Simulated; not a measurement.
Input and command of a calculation (plane waves; scalar-relativistic PAW potentials unless the input names others):

```yaml
crystal:
  lattice:
    - [5.0590298417, 0.0, 0.0]
    - [-2.5295149209, 4.3812483614, 0.0]
    - [0.0, 0.0, 6.293839434]
  atoms:
    - { symbol: Sc, position: [0.0, 0.0, 0.0] }
    - { symbol: Sc, position: [0.0, 0.0, 0.5] }
    - { symbol: Sc, position: [0.3333333333, 0.6666666667, 0.75] }
    - { symbol: Sc, position: [0.6666666667, 0.3333333333, 0.25] }
    - { symbol: In, position: [0.3333333333, 0.6666666667, 0.25] }
    - { symbol: In, position: [0.6666666667, 0.3333333333, 0.75] }
basis:
  ecutwfc: "20 eV"
kpoints:
  mp_grid: { grid: [12, 12, 6] }
hamiltonian:
  xc: pbe
scf:
  occupations: { method: gaussian, width: 0.1 }
  max_iter: 50
output:
  forces: true
  eigenvalues: true
  stress: true
```

```bash
dft run input.yaml --threads 1 --pin off --max-ram 2560MiB --backend cpu --events-out ev --progress --plain --runs-dir out
```

Q: Will this input run?

A: The program refuses it, because of a cutoff far too low (basis.ecutwfc: 420 → "20 eV"). With the sound run's settings it is accepted.

Abridged log:
```
Error: inconsistent input (basis.ecutwfc, kpoints): the smallest per-k basis holds n_pw = 23 plane waves (k-point 0, counted from 0 among those solved) but the deck needs at least 36 band(s) per channel, and no run solves more bands than the smallest per-k basis has plane waves; raise basis.ecutwfc until the smallest per-k basis, which caps the automatic band count, holds at least 36 plane waves
```